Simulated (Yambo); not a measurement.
# AlAs (F-43m) in Yambo: further runs, part 2 of 4

Yambo 5.3.0.

### Step 3. Optical spectrum, PBEsol (cell squeezed)

Contents of optics1.in:

```
optics
chi
Chimod= "HARTREE"
% BndsRnXd
 1 | 34 |
%
NGsBlkXd= 3 Ry
% LongDrXd
 1 | 0 | 0 |
%
% QpntsRXd
 1 | 1 |
%
% EnRngeXd
 0 | 20 | eV
%
% DmRngeXd
 0.1 | 0.1 | eV
%
ETStpsXd= 200
```

Contents of scf.in:

```
&CONTROL
  calculation = 'scf'
  prefix = 'pwscf'
  outdir = './tmp'
  pseudo_dir = './pseudo'
/
&SYSTEM
  ibrav = 0
  nat = 2
  ntyp = 2
  ecutwfc = 84
  nbnd = 15
  occupations = 'smearing'
  smearing = 'fd'
  degauss = 0.00367493
  force_symmorphic = .true.
/
&ELECTRONS
  conv_thr = 4d-10
  electron_maxstep = 120
  mixing_beta = 0.5
/
ATOMIC_SPECIES
As    74.9216 As.upf
Al    26.9815 Al.upf
CELL_PARAMETERS angstrom
   0.0000000000    2.7921466621    2.7921466621
   2.7921466621    0.0000000000    2.7921466621
   2.7921466621    2.7921466621    0.0000000000
ATOMIC_POSITIONS crystal
As     0.7500000000    0.7500000000    0.7500000000
Al     0.0000000000    0.0000000000    0.0000000000
K_POINTS automatic
8 8 8 0 0 0
```

Contents of nscf.in:

```
&CONTROL
  calculation = 'nscf'
  prefix = 'pwscf'
  outdir = './tmp'
  pseudo_dir = './pseudo'
/
&SYSTEM
  ibrav = 0
  nat = 2
  ntyp = 2
  ecutwfc = 84
  nbnd = 159
  occupations = 'fixed'
  force_symmorphic = .true.
/
&ELECTRONS
  conv_thr = 1d-08
  diago_full_acc = .true.
  diago_thr_init = 1d-06
/
ATOMIC_SPECIES
As    74.9216 As.upf
Al    26.9815 Al.upf
CELL_PARAMETERS angstrom
   0.0000000000    2.7921466621    2.7921466621
   2.7921466621    0.0000000000    2.7921466621
   2.7921466621    2.7921466621    0.0000000000
ATOMIC_POSITIONS crystal
As     0.7500000000    0.7500000000    0.7500000000
Al     0.0000000000    0.0000000000    0.0000000000
K_POINTS automatic
4 4 4 0 0 0
```

Potentials or basis: PseudoDojo 0.4.1 SR PBEsol standard.

Command:

```bash
$ OMP_NUM_THREADS=1 pw.x -in scf.in > scf.out
$ OMP_NUM_THREADS=1 pw.x -in nscf.in > nscf.out
$ cd tmp/pwscf.save; p2y; mv SAVE ../..; cd ../..
$ OMP_NUM_THREADS=1 yambo
$ OMP_NUM_THREADS=1 yambo -F optics1.in -J optics1 -C optics1_out
```

Yambo's report:

```text
[... sections 02.01 to 02.04 as in the set-up run ...]

  [02.05] Energies & Occupations
  ==============================

  [X] === General ===
  [X] Electronic Temperature                        :  0.000000  0.000000 [eV K]
  [X] Bosonic    Temperature                        :  0.000000  0.000000 [eV K]
  [X] Finite Temperature mode                       : no
  [X] El. density                                   :  0.41345E+24 [cm-3]
  [X] Fermi Level                                   :  6.864615 [eV]

  [X] === Gaps and Widths ===
  [X] Conduction Band Min                           :  1.253098 [eV]
  [X] Valence Band Max                              :  0.000000 [eV]
  [X] Filled Bands                                  :   9
  [X] Empty Bands                                   :   10  159
  [X] Direct Gap                                    :  2.270990 [eV]
  [X] Direct Gap localized at k                     :  1
  [X] Indirect Gap                                  :  1.253098 [eV]
  [X] Indirect Gap between kpts                     :   1   7
  [X] Last valence band width                       :  2.995464 [eV]
  [X] 1st conduction band width                     :  3.001484 [eV]

 [03] Transferred momenta grid and indexing
 ==========================================

 IBZ Q-points                                      :   8
 BZ  Q-points                                      :   64

 K/Q-points units:
 rlu = crystal or reduced units; cc = cartesian coordinates; iku = interal k-units

 Q [1]          [rlu]:  0.000000  0.000000  0.000000
 Q [2]          [rlu]: -0.28752E-17 -0.28752E-17  0.25000
 Q [3]          [rlu]:  0.57504E-17  0.57504E-17 -0.50000
 Q [4]          [rlu]: -0.82364E-17  0.25000      0.25000
 Q [5]          [rlu]:  0.31786E-17  0.25000      0.50000
 Q [6]          [rlu]: -0.12039E-16  0.25000     -0.25000
 Q [7]          [rlu]:  0.16473E-16 -0.50000     -0.50000
 Q [8]          [rlu]:  0.250000 -0.500000 -0.250000

 [WARNING] [Xd] User bands 1-34 break level degeneracy

 [04] Dipoles
 ============

  [04.01] Setup: observables and procedures
  =========================================

  [WF-Oscillators/G space/Transverse up loader] Normalization (few states)  min/max  :  0.27712E-16   1.0000

  [WR./optics1//ndb.dipoles]------------------------------------------------------
   Brillouin Zone Q/K grids (IBZ/BZ)                :    8   64    8   64
   RL vectors                                       :   4645 [WF]
   Fragmentation                                    : yes
   Electronic Temperature                           :  0.000000 [K]
   Bosonic    Temperature                           :  0.000000 [K]
   DIP band range                                   :    1   34
   DIP band range limits                            :   9  10
   DIP e/h energy range                             : -1.000000 -1.000000 [eV]
   RL vectors in the sum                            :   4645
   [r,Vnl] included                                 : yes
   Bands ordered                                    : yes
[... 7 lines left out ...]
  [WARNING] In case H contains other non local terms, these are neglected

 [05] Optics
 ===========

 [X-CG] R(p) Tot o/o(of R):   1120  14400    100
```

o-optics1.eps_q1_inv_rpa_dyson:

```text
# Absorption @ Q(1):   1.00000000      0.00000000      0.00000000    [q->0 direction]
#
# [ X ] Hartree size                              :   51
# [GEN] GF Energies                               : Perdew, Burke & Ernzerhof SOL(X)+Perdew, Burke & Ernzerhof SOL(C)
# [GEN] Green`s Function                          : T-ordered
#
# [GEN] Gauge                                     : Length
# [GEN] [r,Vnl] included                          : yes
#
#    E[1] [eV]          Im(eps)            Re(eps)            Im(eps_o)          Re(eps_o)
#
        0.000000           0.339085           14.18575           0.401240           15.82551
        0.100503           0.340051           14.19606           0.402365           15.83736
        0.201005           0.342973           14.22710           0.405764           15.87306
        0.301508           0.347922           14.27927           0.411522           15.93308
        0.402010           0.355024           14.35327           0.419782           16.01819
        0.502513           0.364464           14.45006           0.430762           16.12955
[... 192 lines left out ...]
        19.89950           0.123464           0.147286           0.059647           0.193097
        20.00000           0.112169           0.212491           0.070400           0.228922
#
```

Run time: 80 s. Hardware: 1 thread of Intel Xeon Platinum 8375C at 2.90GHz (Ice Lake), shared host; peak memory 0.31 GiB.

Results:

```yaml
Band_gap_on_the_k_mesh_mean-field_level: 1.25 eV, indirect (least direct gap 2.27 eV)
Electronic_dielectric_constant_along_the_field: 14.19
Electronic_dielectric_constant_along_the_field_independent_particles: 15.83
```

Dielectric function (along the field direction of the input):
| energy (eV) | real part | imaginary part |
| --- | --- | --- |
| 0.30 | 14.28 | 0.35 |
| 0.90 | 15.10 | 0.43 |
| 1.61 | 17.93 | 0.86 |
| 2.31 | 16.31 | 15.23 |
| 3.02 | 41.15 | 19.80 |
| 3.62 | 3.10 | 12.26 |
| 4.32 | 1.05 | 53.76 |
| 5.03 | -5.50 | 5.32 |
| 5.73 | -19.65 | 10.24 |
| 6.33 | -7.00 | 1.63 |
| 7.04 | -6.04 | 3.45 |
| 7.74 | -2.26 | 1.52 |
| 8.44 | -0.76 | 1.53 |
| 9.05 | -1.47 | 4.63 |
| 9.75 | -3.35 | 1.85 |
| 10.45 | -2.29 | 1.84 |
| 11.16 | -2.02 | 0.62 |
| 11.76 | -1.27 | 1.05 |
| 12.46 | -1.39 | 0.53 |
| 13.17 | -0.53 | 0.40 |
| 13.87 | -0.76 | 0.19 |
| 14.47 | -0.43 | 0.11 |
| 15.18 | -0.01 | 0.49 |
| 15.88 | -0.13 | 0.31 |
| 16.58 | -0.07 | 0.25 |
| 17.19 | 0.04 | 0.18 |
| 17.89 | 0.00 | 0.19 |
| 18.59 | 0.30 | 0.22 |
| 19.30 | 0.21 | 0.32 |
| 20.00 | 0.21 | 0.11 |

Caveat: the k mesh is coarse (spacing up to 0.49 Å⁻¹), so the values aren't converged; spectra need much finer meshes, so this one isn't converged; these spectra lack excitons. A k mesh can miss the band edges.

### Step 4. Optical spectrum by the Bethe-Salpeter equation, PBEsol (cell squeezed)

Contents of bse2.in:

```
optics
bse
bss
rim_cut
em1s
RandQpts= 1000000
RandGvec= 50 RL
Chimod= "HARTREE"
% BndsRnXs
 1 | 34 |
%
NGsBlkXs= 5 Ry
% LongDrXs
 1 | 0 | 0 |
%
BSKmod= "SEX"
BSEmod= "retarded"
BSSmod= "d"
% BSEQptR
 1 | 1 |
%
% BSEBands
 8 | 11 |
%
BSENGexx= 20 Ry
BSENGBlk= 5 Ry
% BEnRange
 0 | 20 | eV
%
% BDmRange
 0.1 | 0.1 | eV
%
BEnSteps= 200
% BLongDir
 1 | 0 | 0 |
%
BSEprop= "abs"
WRbsWF
% KfnQP_E
 1.12 | 1.0 | 1.0 |
%
```

scf.in is that of step 3.

nscf.in is that of step 3.

Potentials or basis: PseudoDojo 0.4.1 SR PBEsol standard.

Command:

```bash
$ OMP_NUM_THREADS=1 pw.x -in scf.in > scf.out
$ OMP_NUM_THREADS=1 pw.x -in nscf.in > nscf.out
$ cd tmp/pwscf.save; p2y; mv SAVE ../..; cd ../..
$ OMP_NUM_THREADS=1 yambo
$ mkdir -p bse2; ln -s $PWD/g0w00/ndb.RIM bse2/
$ OMP_NUM_THREADS=1 yambo -F bse2.in -J bse2 -C bse2_out
$ OMP_NUM_THREADS=1 ypp -J bse2 -C bse2_out -e s -b 1
```

Yambo's report:

```text
[... sections 02.01 to 02.04 as in the set-up run ...]

  [02.05] Energies & Occupations
  ==============================

  [X] === General ===
  [X] Electronic Temperature                        :  0.000000  0.000000 [eV K]
  [X] Bosonic    Temperature                        :  0.000000  0.000000 [eV K]
  [X] Finite Temperature mode                       : no
  [X] El. density                                   :  0.41345E+24 [cm-3]
  [X] Fermi Level                                   :  6.864615 [eV]

  [X] === Gaps and Widths ===
  [X] Conduction Band Min                           :  1.253098 [eV]
  [X] Valence Band Max                              :  0.000000 [eV]
  [X] Filled Bands                                  :   9
  [X] Empty Bands                                   :   10  159
  [X] Direct Gap                                    :  2.270990 [eV]
  [X] Direct Gap localized at k                     :  1
  [X] Indirect Gap                                  :  1.253098 [eV]
  [X] Indirect Gap between kpts                     :   1   7
  [X] Last valence band width                       :  2.995464 [eV]
  [X] 1st conduction band width                     :  3.001484 [eV]

 [03] Transferred momenta grid and indexing
 ==========================================

 [BZ sampling] Q-grid is User defined and/or read from the database

 IBZ Q-points                                      :   8
 BZ  Q-points                                      :   64

 K/Q-points units:
 rlu = crystal or reduced units; cc = cartesian coordinates; iku = interal k-units

 Q [1]          [rlu]:  0.000000  0.000000  0.000000
 Q [2]          [rlu]: -0.28752E-17 -0.28752E-17  0.25000
 Q [3]          [rlu]:  0.57504E-17  0.57504E-17 -0.50000
 Q [4]          [rlu]: -0.82364E-17  0.25000      0.25000
 Q [5]          [rlu]:  0.31786E-17  0.25000      0.50000
 Q [6]          [rlu]: -0.12039E-16  0.25000     -0.25000
 Q [7]          [rlu]:  0.16473E-16 -0.50000     -0.50000
 Q [8]          [rlu]:  0.250000 -0.500000 -0.250000

  [03.01] X + BSE indexes
  =======================

   [03.01.01] Sigma indexes
   ========================

   [WR./SAVE//ndb.kindx]-----------------------------------------------------------
    Fragmentation                                    : no
    Polarization last K ( bz)                        :   64
    Polarization last K (ibz)                        :   8
    QP states                                        :   1   8
    X grid is uniform                                : yes
    Grids (string)                                   :  X B S
    Grids (int-vector)                               :  1  1  0  1

 [04] Coloumb potential Random Integration (RIM)
 ===============================================

 Summary of Coulomb integrals for non-metallic bands |Q|[au] RIM/Bare

 Q [1] 0.100000E-4 0.995988 * Q [2] 0.257818 1.066654
 Q [4] 0.297703 1.065697 * Q [6] 0.421015 1.027401
 Q [5] 0.493684 1.020783 * Q [3] 0.515636 1.018057
 Q [7] 0.595405 1.014668 * Q [8] 0.665683 1.011636

 [WARNING] [Xs] User bands 1-34 break level degeneracy

 [WARNING] [BS] User bands 8-11 break level degeneracy

 [05] External/Internal QP corrections
 =====================================

 [QP_apply] Action to be applied: USER defined scissor

  [05.01]  QP corrections report
  ==============================

[... 125 lines left out ...]
 [X-CG] R(p) Tot o/o(of R):   2657  14400    100
 [X-CG] R(p) Tot o/o(of R):   2157  14400    100
 [X-CG] R(p) Tot o/o(of R):   1609  14400    100
 [X-CG] R(p) Tot o/o(of R):   2061  14400    100

 [08] Bethe Salpeter Equation driver
 ===================================

  [08.01] Bethe Salpeter Equation @q1
  ===================================

   [08.01.01] Transition pre-analysis @q1
   ======================================

   [08.01.02] Transition Groups build-up @q1
   =========================================

   [BSK] Transition groups (total):   8
   [BSK] Size (resonant):  256
   [BSK]         (total):  256
   [BSK] N. of matrices :  1

   [08.01.03] Loading Dipoles @q1
   ==============================

   [08.01.04] Independent Particles properties @q1
   ===============================================

   [08.01.05] BSE Kernel @q1 (Resonant CORRRELATION EXCHANGE)
   ==========================================================

   [BSE] Exchange components :   531
   [BSE] Correlation components :   65  283

    [08.01.05.01] Screened interaction header I/O
    =============================================

    [08.01.05.02] Main kernel loop
    ==============================

    [WR./bse2//ndb.BS_Q1_CPU_0]-----------------------------------------------------
     Brillouin Zone Q/K grids (IBZ/BZ)                :    8   64    8   64
     RL vectors                                       :   4645 [WF]
     Coulomb cutoff potential                         : none
     Parallel CPUs
     Parallel Roles
     Fragmentation                                    : no
     BS kernel          wavefunctions                 : Perdew, Burke & Ernzerhof SOL(X)+Perdew, Burke & Ernzerhof SOL(C)
     Static diel. fun.  energies                      : Perdew, Burke & Ernzerhof SOL(X)+Perdew, Burke & Ernzerhof SOL(C)
     wavefunctions                                    : Perdew, Burke & Ernzerhof SOL(X)+Perdew, Burke & Ernzerhof SOL(C)
     [K] Identifier                                   :  1765
     [K] Dimension                                    :  256
     [K] Bands                                        :   8  11
     [K] Exchange                                     : yes [res]
     [K] Correlation                                  : yes [res]
     [K] Kernel`s coupling                            : no
     [K] Exchange                                     : no [cpl]
     [K] Correlation                                  : no [cpl]
     [K] W interaction is bare                        : no
     [K] ALDA kernel in R-space                       : no
     [K] RL vectors                                   :   531 [exchange]
     [K] RL vectors                                   :   65 [correlation]
     [K] E/h energy range                             : -1.000000 -1.000000 [eV]
     [K] Coupling range                               :  100.0000  100.0000 [o/o]
     [W] Interaction is diagonal                      : no
     [W] Matrix size                                  :   65
     [W] Bands                                        :    1   34
     [W] e/h energy range                             : -1.000000 -1.000000 [eV]
     [W] Poles                                        :  100.0000 [o/o]
     [W] RL vectors in the sum                        :   4645
     [W] [r,Vnl] included                             : yes
     [W] Field direction                              :  0.100000E-4   0.00000      0.00000
     [W] Coulomb Cutoff                               : none
     [W] Hxc Kernel                                   : HARTREE
     [RIM] RL components                              :   51 [col]
     [RIM] Random points                              :  1000000 [col]
     [SOC] Perturbative SOC                           : no
     [K] Kernel long-range exchange                   : BAR

    [08.01.05.03] Wave-Function Phases
    ==================================

    [BSE] WF phases found       :  50.19531 [o/o]

   [08.01.06] BSE solver(s) @q1
   ============================

   [08.01.07] Diago Solver @q1
   ===========================

   [WR./bse2//ndb.BS_diago_Q1]-----------------------------------------------------
    BS kernel          energies                      : Perdew, Burke & Ernzerhof SOL(X)+Perdew, Burke & Ernzerhof SOL(C)+ user defined corrections @E
    [K] Identifier                                   :  1765
    [K] Dimension                                    :  256
    [K] Bands                                        :   8  11
    [K] Exchange                                     : yes [res]
    [K] Correlation                                  : yes [res]
    [K] Kernel`s coupling                            : no
    [K] Exchange                                     : no [cpl]
    [K] Correlation                                  : no [cpl]
    [K] W interaction is bare                        : no
    [K] ALDA kernel in R-space                       : no
    [K] RL vectors                                   :   531 [exchange]
    [K] RL vectors                                   :   65 [correlation]
    [K] E/h energy range                             : -1.000000 -1.000000 [eV]
    [K] Coupling range                               :  100.0000  100.0000 [o/o]
    [W] Interaction is diagonal                      : no
    [W] Matrix size                                  :   65
    [W] Bands                                        :    1   34
    [W] e/h energy range                             : -1.000000 -1.000000 [eV]
    [W] Poles                                        :  100.0000 [o/o]
    [W] RL vectors in the sum                        :   4645
    [W] [r,Vnl] included                             : yes
    [W] Field direction                              :  0.100000E-4   0.00000      0.00000
    [W] Coulomb Cutoff                               : none
    [W] Hxc Kernel                                   : HARTREE
    [RIM] RL components                              :   51 [col]
    [RIM] Random points                              :  1000000 [col]
    [SOC] Perturbative SOC                           : no
    [K] Kernel long-range exchange                   : BAR
    [BSS] Eigenstates included                       : yes
    [BSS] Field direction                            :  0.100000E-4   0.00000      0.00000
    [BSS] Eigenstates computed                       :  256
    [BSS] Number of BSE matrices                     :  1
```

Wall time 1.7 min (1 thread of Intel Xeon Platinum 8375C at 2.90GHz (Ice Lake), shared host); peak memory 0.3 GiB.

What came out:

* Band gap on the k mesh, mean-field level: 1.25 eV, indirect (least direct gap 2.27 eV)
* Exciton binding energy: 0.18 eV
* Lowest exciton energy: 3.21 eV
* Lowest bright exciton energy: 3.21 eV

Dielectric function (along the field direction of the input):
```
energy (eV)  real part  imaginary part
       0.30      12.52            0.04
       1.31      13.74            0.22
       2.31      18.10            0.81
       3.32      12.16           16.42
       4.42      -1.05           17.89
       5.43     -22.58            9.54
       6.43     -11.54           10.53
       7.54      -5.22            0.85
       8.54      -2.59            1.12
       9.55      -2.49            0.39
      10.65      -1.74            0.08
      11.66      -1.11            0.05
      12.66      -0.70            0.03
      13.77      -0.39            0.02
      14.77      -0.18            0.02
      15.78      -0.02            0.01
      16.88       0.12            0.01
      17.89       0.23            0.01
      18.89       0.31            0.01
      20.00       0.39            0.01
```

Lowest exciton energies (eV): 3.21, 3.21, 3.95, 3.95, 3.95, 3.99, 3.99, 3.99

Excitons:
```tsv
energy (eV)	strength (relative to the strongest)
3.214	0.3
3.215	0.051
3.947	0.12
3.953	0.0051
3.954	1
3.990	4.9e-05
3.992	4.6e-05
3.993	1.6e-06
4.006	0.00057
4.006	8e-05
4.166	0.022
4.168	0.0026
```

Caveat: the k mesh is coarse (spacing up to 0.49 Å⁻¹), so the values aren't converged; the scissor is the correction of the direct gap in an earlier G0W0 run on the same states; exciton energies and binding change strongly with the k mesh and aren't converged on this one; spectra need much finer meshes, so this one isn't converged.

[end of part 2 of 4]
